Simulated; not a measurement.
MnGaIr$_{2}$: what changed settings do

All trials start from this input:

```yaml
crystal:
  lattice:
    - [3.06473, 0.0, 0.0]
    - [0.0, 3.06473, 0.0]
    - [0.0, 0.0, 6.076534]
  atoms:
    - { symbol: Mn, position: [0.0, 0.0, 0.5], spin: 4.0 }
    - { symbol: Ga, position: [0.0, 0.0, 0.0] }
    - { symbol: Ir, position: [0.5, 0.5, 0.248055] }
    - { symbol: Ir, position: [0.5, 0.5, 0.751945] }
basis:
  ecutwfc: 420
kpoints:
  mp_grid: { grid: [6, 6, 4] }
hamiltonian:
  xc: pbe
scf:
  occupations: { method: gaussian, width: 0.1 }
  lower_state_search: "off"
output:
  forces: true
  stress: true
  eigenvalues: true
  populations: true
magnetization:
  spin_polarized: true
```

Command:

```bash
dft run input.yaml --threads 1 --pin off --max-ram 1331MiB --backend cpu --events-out ev --progress --plain --runs-dir out
```

The run converges in 14 SCF iterations on 30 irreducible k-points: pressure -1.41 GPa, largest force 0.086 eV/Å, no gap, cell moment 4.33 μB.

Settings here are deliberately varied, not converged. Each trial's input is given as a difference from the reference's; energies are extrapolated to zero smearing where there is one, and pressure is positive in compression.

Trial 1:

```diff
 crystal:
   atoms:
-    - { symbol: Mn, position: [0.0, 0.0, 0.5], spin: 4.0 }
+    - { symbol: Mn, position: [0.0, 0.0, 0.5], spin: 3.93 }
-    - { symbol: Ir, position: [0.5, 0.5, 0.248055] }
-    - { symbol: Ir, position: [0.5, 0.5, 0.751945] }
+    - { symbol: Ir, position: [0.5, 0.5, 0.248055], spin: 0.35 }
+    - { symbol: Ir, position: [0.5, 0.5, 0.751945], spin: 0.35 }
 basis:
-  ecutwfc: 420
+  ecutwfc: 210
+  ecutrho_ratio: 4
```

What happens?

The run converges in 14 SCF iterations on 30 irreducible k-points: energy 6.46 eV per atom above the reference, pressure 0.42 GPa (unreliable at so low a cutoff), largest force 1.019 eV/Å (unreliable too), no gap, cell moment 4.40 μB. It warns that the cutoff lies under the recommended one, 420 eV for these potentials.

Run times: of two timed runs behind this (PBE single point; inputs of 4 atoms), the shorter needed 11 s of wall time and the longer 23 s, on one thread (processor not recorded). The program was a development build.
